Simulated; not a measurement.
CdTe: zone-centre modes under pressure

CdTe, F-43m, a = 6.409 Å. The program: LDA, PAW, 420 eV, Γ-centred 8×8×8 mesh on 2 atoms, fixed occupations; no spin polarisation. Cell and atoms are relaxed at each pressure with the symmetry kept; optical modes at Γ by linear response, in cm⁻¹, the highest, without the LO field. The real crystal is known to change phase within this range, so the rows at high pressure are metastable.

```tsv
P (GPa)	V (Å³/atom)	ω1
0	32.901	148.0
7	29.329	180.0
18	26.234	214.8
35	23.475	?
```

Problem. Get the mode's Grüneisen parameter γ = −d ln ω/d ln V from the other rows and predict the missing frequency.

Solution. ln(V/V0) = 0.0000, -0.1149, -0.2264, -0.3376; a line through ln(ω/ω0) of the 3 known rows gives ω1: γ = 1.646 (intercept 0.0022), predicted 258.6, computed 253.7. The miss is 1.9 %: γ isn't constant over this range.

Time and hardware: 4 timed runs behind this (LDA phonon) took 2.9 to 3.8 min of wall time each, on one thread of AMD EPYC (Zen 3). The hosts were shared, and the program was a development build.
